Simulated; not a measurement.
## GaN, one cell by several methods

```
CELL_PARAMETERS angstrom
3.18000 0.00000 0.00000
-1.59000 2.75396 0.00000
0.00000 0.00000 5.16600
ATOMIC_POSITIONS crystal
Ga 0.33333 0.66667 0.00000
Ga 0.66667 0.33333 0.50000
N 0.33333 0.66667 0.37500
N 0.66667 0.33333 0.87500
```

Atoms are numbered in the order listed.

The geometry is COD entry 1010168, unchecked; take it as a test cell. It differs from other determinations.

Levels of theory: DFT, PBE, PAW with the program's default frozen-core files, scalar-relativistic; DFT, PBE, all-electron LAPW, scalar-relativistic.

For PAW: a Γ-centred 9×9×5 k mesh, Fermi–Dirac smearing of 0.02 eV, cutoff 420 eV, no spin polarisation. LAPW targets a basis error of 1 meV/atom. The runs share mesh, smearing and spin set-up. Plane-wave (PAW) pressures include the program's estimate of the Pulay term.

Stress and pressure are positive in compression.

Levels count from the top of the valence band.

PAW results:

| quantity | PAW |
| --- | --- |
| pressure (GPa) | 7.30 |
| stress xx (GPa) | 6.58 |
| stress zz (GPa) | 8.73 |
| force on Ga1, z (eV/Å) | -0.137 |
| force on N3, z (eV/Å) | 0.137 |
| band gap (eV) | 1.964 |
| highest filled level at Γ (eV) | 0.000 |
| lowest empty level at Γ (eV) | 1.964 |
| highest filled level at H (eV) | -1.507 |
| lowest empty level at H (eV) | 6.495 |
| highest filled level at A (eV) | -0.545 |
| lowest empty level at A (eV) | 4.291 |

(1) What does LAPW (all electrons) give for the same quantities?

Results:

(1) 
```
                      quantity    LAPW
                pressure (GPa)    7.20
               stress xx (GPa)    6.48
               stress zz (GPa)    8.63
        force on Ga1, z (eV/Å)  -0.136
         force on N3, z (eV/Å)   0.136
                 band gap (eV)   1.982
highest filled level at Γ (eV)   0.000
  lowest empty level at Γ (eV)   1.982
highest filled level at H (eV)  -1.505
  lowest empty level at H (eV)   6.501
highest filled level at A (eV)  -0.544
  lowest empty level at A (eV)   4.304
```

Time and hardware: of two timed runs behind this (inputs of 4 atoms), the shorter took 34 s of wall time and the longer 39 s, on one thread (processor not recorded). The program was a development build.
